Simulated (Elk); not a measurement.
**Core-level binding energy of Pt in TiPt**

```xyz
4
Lattice="0.0000 3.1920 3.1920 3.1920 0.0000 3.1920 3.1920 3.1920 0.0000" Properties=species:S:1:pos:R:3 pbc="T T T"
Ti    1.5960    1.5960    1.5960
Ti    4.7880    4.7880    4.7880
Pt    0.0000    0.0000    0.0000
Pt    3.1920    3.1920    3.1920
```

The cell is entry 1523470 of the Crystallography Open Database, unrelaxed.

All numbers are PBEsol results (scalar-relativistic) from Elk 11.2.3 (with local patches), with a Γ-centred 7×7×7 k mesh, Fermi–Dirac smearing of 0.082 eV, R·Kmax = 7, lmax = 8, sphere radii Ti 2.29, Pt 2.67 bohr, no spin polarisation. Methods: all-electron APW+lo with Dirac cores.

Spin–orbit coupling is left out of the bands (the Dirac cores keep it), which matters for the heavy atoms. Elk's basis wasn't converged run by run.

Part or all of an electron is taken from a core state of atom 3 (Pt) and put into the lowest empty bands, so the cell stays neutral. The hole repeats at 4.5 Å and is shared by both spins, which makes its energy higher than that of a spin-polarised hole, most of all for deep s shells.

| hole | ground-state level below the Fermi level (eV) | ΔE per electron (eV) | level below the new Fermi level (eV) | valence charge drawn into the sphere (e) |
| --- | --- | --- | --- | --- |
| 0.25 in 2p3/2 | 11440.69 | 11468.04 | 11496.87 | ? |
| 0.50 in 2p3/2 | 11440.69 | 11496.15 | 11553.21 | 0.527 |
| 1.00 in 2p3/2 | 11440.69 | 11552.56 | 11666.47 | ? |

What belongs in the row "1.00 in 2p3/2", column "valence charge drawn into the sphere (e)"?

1.014.

Give the missing entry: row "0.25 in 2p3/2", column "valence charge drawn into the sphere (e)".

0.268.

Which two entries should agree by Slater's transition-state argument, and do they?

The level at half a hole and the energy of the whole hole: 11553.21 against 11552.56 eV, a difference of 0.65 eV. The whole hole costs 111.9 eV more than the depth of the ground-state level.

The d density of states in the atom's sphere (states/eV, from each run's Fermi level), which dipole absorption from the hole's shell reaches:

```
E (eV)  ground state  whole hole
  -1.0         0.403       0.260
  -0.5         0.687       0.272
   0.0         0.643       0.273
   0.5         0.625       0.234
   1.0         0.343       0.150
   1.5         0.237       0.155
   2.0         0.318       0.185
   2.5         0.170       0.089
   3.0         0.095       0.055
   3.5         0.090       0.059
   4.0         0.084       0.055
   4.5         0.067       0.043
   5.0         0.052       0.037
   5.5         0.044       0.035
   6.0         0.043       0.038
   6.5         0.054       0.055
   7.0         0.058       0.036
   7.5         0.031       0.027
   8.0         0.042       0.054
   8.5         0.081       0.097
   9.0         0.129       0.093
   9.5         0.101       0.074
```

Cost: 4 timed runs behind this (inputs of 4 atoms) took 35 to 41 s of wall time each, on one thread of Arm Neoverse V2. Launch command: `OMP_NUM_THREADS=1 elk`. The hosts were shared with other jobs.
